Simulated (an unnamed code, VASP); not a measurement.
# Two plane-wave programs on MgO2

Contents of INCAR:

```
PREC = Accurate
ENCUT = 600
EDIFF = 1E-6
ISMEAR = -1
SIGMA = 0.05
LREAL = False
LASPH = True
NELM = 80
ALGO = Normal
ISIF = 3
LWAVE = False
LCHARG = False
GGA = RP
IBRION = 2
NSW = 40
EDIFFG = -0.01
```

The input KPOINTS:

```
regular mesh
0
Gamma
  6 6 6
```

POSCAR

```
MgO2
1.0
    4.8286124700      0.0000000000      0.0000000000
    0.0000000000      4.8286124700      0.0000000000
    0.0000000000      0.0000000000      4.8286124700
Mg O
4 8
Direct
    0.0000000000      0.0000000000      0.0000000000
    0.5000000000      0.0000000000      0.5000000000
    0.5000000000      0.5000000000      0.0000000000
    0.0000000000      0.5000000000      0.5000000000
    0.5894244400      0.9105755600      0.0894244400
    0.9105755600      0.0894244400      0.5894244400
    0.0894244400      0.5894244400      0.9105755600
    0.4105755600      0.4105755600      0.4105755600
    0.5894244400      0.5894244400      0.5894244400
    0.9105755600      0.4105755600      0.0894244400
    0.0894244400      0.9105755600      0.4105755600
    0.4105755600      0.0894244400      0.9105755600
```

input.yaml

```yaml
crystal:
  lattice:
    - [4.82861247, 0.0, 0.0]
    - [0.0, 4.82861247, 0.0]
    - [0.0, 0.0, 4.82861247]
  atoms:
    - { symbol: Mg, position: [0.0, 0.0, 0.0] }
    - { symbol: Mg, position: [0.5, 0.0, 0.5] }
    - { symbol: Mg, position: [0.5, 0.5, 0.0] }
    - { symbol: Mg, position: [0.0, 0.5, 0.5] }
    - { symbol: O, position: [0.58942444, 0.91057556, 0.08942444] }
    - { symbol: O, position: [0.91057556, 0.08942444, 0.58942444] }
    - { symbol: O, position: [0.08942444, 0.58942444, 0.91057556] }
    - { symbol: O, position: [0.41057556, 0.41057556, 0.41057556] }
    - { symbol: O, position: [0.58942444, 0.58942444, 0.58942444] }
    - { symbol: O, position: [0.91057556, 0.41057556, 0.08942444] }
    - { symbol: O, position: [0.08942444, 0.91057556, 0.41057556] }
    - { symbol: O, position: [0.41057556, 0.08942444, 0.91057556] }
hamiltonian:
  xc: rpbe
  pseudopotentials: { kind: paw }
kpoints:
  mp_grid: { grid: [6, 6, 6] }
scf:
  occupations: { method: fermi_dirac, width: 0.05 }
output:
  forces: true
  stress: true
relax:
  f_tol: 0.01
  max_steps: 40
  cell: { stress_tol: 0.05 }
```

The cell is a database's computed one.

Alike in both runs: task relaxation of cell and atoms; functional RPBE; k mesh 6 × 6 × 6; occupations fermi-dirac, width 0.05 eV; no spin polarisation.

|  | VASP | unnamed code |
| --- | --- | --- |
| version | VASP 6.6.1 | unnamed code |
| potentials or method | VASP PAW PBE potentials, release 64 (Mg, O) | unnamed-code PAW |
| plane-wave cutoff (eV) | 600 | 420 |
| valence electrons in the cell | 56 | 88 |

The unnamed code gave:

| Item | Value |
| --- | --- |
| relaxed volume (Å³/atom) | 10.14 |
| relaxed cell length with the largest relative difference (Å) | 4.956 |
| energy change over the relaxation (meV/atom) | -24 |

**Question.** Which values does VASP return?

**Answer.** Relaxed volume (Å³/atom): 10.07; relaxed cell length with the largest relative difference (Å): 4.943; energy change over the relaxation (meV/atom): -20.

The two sets of potentials don't hold the same shells in valence.

Caveats: the PAW data sets were made with another functional, which shifts forces and pressure a little (VASP); the plane-wave basis is chosen anew once the cell has moved, so the energies of steps on either side of that aren't comparable (unnamed code); the pressure holds a Pulay correction of +0.7 GPa for the finite cutoff (unnamed code); the PAW data sets come from PBE, with cores solved anew for the run's functional, which leaves a small shift of forces and pressure (unnamed code). A k mesh can miss the band edges.

Run times:

- unnamed code: 18 s of wall time on 4 threads of an AMD EPYC 7R43 (Zen 3), started by `dft run input.yaml --threads 4 --pin off --max-ram 11264MiB --backend cpu --events-out ev --progress --plain --runs-dir out`.

Each time is that of a single run on a shared host, so it is rough. The unnamed code's time covers its whole relaxation, of 8 steps. The unnamed code was a development build. These times show the scale of the cost.
